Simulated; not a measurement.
BiPO4 — ²⁰⁹Bi nuclear quadrupole resonance

Cell: an entry of the Crystallography Open Database (COD; perhaps a calculated or model structure) whose atoms were relaxed with PBE, the cell held.

Space group P2_1/m (No. 11); a = 4.7023, b = 7.0674, c = 4.8807 Å, β = 96.30°.

| site | Wyckoff | site symmetry | x | y | z |
| --- | --- | --- | --- | --- | --- |
| Bi | 2e | m | 0.1575 | 0.7500 | 0.1361 |
| P | 2e | m | 0.3205 | 0.2500 | 0.3703 |
| O5 | 2e | m | 0.2595 | 0.2500 | 0.6777 |
| O7 | 2e | m | 0.3508 | 0.7500 | 0.6221 |
| O9 | 4f | 1 | 0.1806 | 0.4211 | 0.2063 |

One atom of each set is listed.

Level of theory: DFT, PBE, plane waves and PAW (field gradients read without the response of the frozen cores, which leaves them typically 4 to 6 % off), scalar-relativistic, 420 eV cutoff, Γ-centred 5×3×5 k-points, Fermi–Dirac smearing 0.02 eV.

²⁰⁹Bi: I = 9/2, Q = -516.0 mb (year-2017 value). Static lattice, zero field.

Task: Predict the zero-field ²⁰⁹Bi lines of each site.

Result: For I = 9/2 and η = 0 the lines are |C_Q|/24 times 1, 2, 3 and 4; η shifts the lowest up most. At large η the states mix, and weaker lines appear at sums of the main ones; lines under 5 % of the strongest are left out.

```
site  atoms  V_zz (10²¹ V/m²)  C_Q (MHz)     η        line frequencies (MHz)
  Bi      2            -10.08        126  0.35  9.23, 9.72, 15.3, 18.9, 20.7
```

At this cell the principal stresses reach 5 GPa in size with PBE, which can matter for small gradients. Spin–orbit coupling is left out, which by the program's warning shifts gradients at and beside heavy atoms such as Bi by some per cent, and by up to a factor of two. Newer work puts Q(²⁰⁹Bi) near −420 mb, which would lower these couplings by about a fifth.

The relaxation (7 steps) took 61 s of wall time (61 s of CPU time) and 0.54 GiB at its peak, on 1 thread of Intel Xeon 6975P-C (Granite Rapids) (x86_64; 16 cores open to the job, memory cap 3.0 GiB, no GPU), a shared host with a load of 1.0 a core.
